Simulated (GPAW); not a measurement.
Input of a GPAW 26.7.0 run:

File run.py:

```python
from ase.filters import FrechetCellFilter
from ase.io import read, write
from ase.optimize import FIRE
from ase.units import GPa
from gpaw import GPAW, PW

atoms = read('POSCAR')

calc = GPAW(mode=PW(600),
            xc='revPBE',
            kpts={'size': (8, 8, 8), 'gamma': True},
            occupations={'name': 'fermi-dirac', 'width': 0.05},
            nbands=18,
            convergence={'density': 1e-05, 'forces': 0.0001},
            maxiter=150,
            txt='gpaw.txt')
atoms.calc = calc
opt = FIRE(FrechetCellFilter(atoms, scalar_pressure=10 * GPa), trajectory='relax.traj', logfile='-')
done = opt.run(fmax=0.01, steps=100)
calc.write('gs.gpw')
write('result.traj', atoms)
print('Converged:', done)
print('Cell:', atoms.cell.cellpar().round(4))
print('Volume:', round(atoms.get_volume(), 4))
print(atoms.get_scaled_positions().round(5))
```

The input POSCAR:

```
InTe
1.0
    0.0000000000      3.0800000000      3.0800000000
    3.0800000000      0.0000000000      3.0800000000
    3.0800000000      3.0800000000      0.0000000000
Te In
1 1
Direct
    0.5000000000      0.5000000000      0.5000000000
    0.0000000000      0.0000000000      0.0000000000
```

Potentials or basis: the program's PAW data sets (release 1.2.1) made for this functional, pw.

Launch:

```bash
$ OMP_NUM_THREADS=1 python run.py
```

**Question.** Estimate the relaxed volume.

**Answer.** 26.66 Å³/atom.

**Question.** Predict the space group after relaxing (to 0.05 Å).

**Answer.** Fm-3m (No. 225).

**Question.** Predict the band gap on the k mesh.

**Answer.** None (metal or under the smearing width).

**Question.** Predict the relaxed cell.

**Answer.** a = 4.225 Å, b = 4.225 Å, c = 4.225 Å, α = 60.00°, β = 60.00°, γ = 60.00°.

The path:
| step | energy change (eV) | largest force (eV/Å) | pressure (GPa) | volume (Å³) |
| --- | --- | --- | --- | --- |
| 1 | 0.0000 | 0.0000 | 3.82 | 58.44 |
| 2 | 0.0263 | 0.0000 | 4.78 | 57.46 |
| 3 | 0.0890 | 0.0000 | 6.74 | 55.71 |
| 4 | 0.1991 | 0.0000 | 9.68 | 53.55 |
| 5 | 0.3501 | 0.0000 | 13.24 | 51.44 |
| 6 | 0.3418 | 0.0000 | 13.05 | 51.54 |
| 7 | 0.3260 | 0.0000 | 12.70 | 51.73 |
| 8 | 0.3041 | 0.0000 | 12.19 | 52.02 |
| 9 | 0.2778 | 0.0000 | 11.58 | 52.37 |
| 10 | 0.2492 | 0.0000 | 10.91 | 52.77 |
| 11 | 0.2201 | 0.0000 | 10.20 | 53.21 |
| 12 | 0.1924 | 0.0000 | 9.51 | 53.66 |
| 13 | 0.1926 | 0.0000 | 9.52 | 53.66 |
| 14 | 0.1931 | 0.0000 | 9.53 | 53.65 |
| 15 | 0.1938 | 0.0000 | 9.55 | 53.64 |
| 16 | 0.1948 | 0.0000 | 9.57 | 53.62 |
| 17 | 0.1959 | 0.0000 | 9.60 | 53.60 |
| 18 | 0.1973 | 0.0000 | 9.64 | 53.58 |
| 19 | 0.1989 | 0.0000 | 9.68 | 53.56 |
| 20 | 0.2008 | 0.0000 | 9.72 | 53.52 |
| 21 | 0.2032 | 0.0000 | 9.78 | 53.48 |
| 22 | 0.2060 | 0.0000 | 9.85 | 53.44 |
| 23 | 0.2092 | 0.0000 | 9.93 | 53.39 |
| 24 | 0.2129 | 0.0000 | 10.02 | 53.33 |

Caveat: the real-space grid changes only in steps as the cell moves. Spin-orbit coupling is left out, which matters for the levels of Te.

The revPBE cell relaxation behind this (2 atoms in its input) needed 5.1 min of wall time on one thread of Intel Xeon Platinum 8375C (Ice Lake). The host was shared with other jobs.
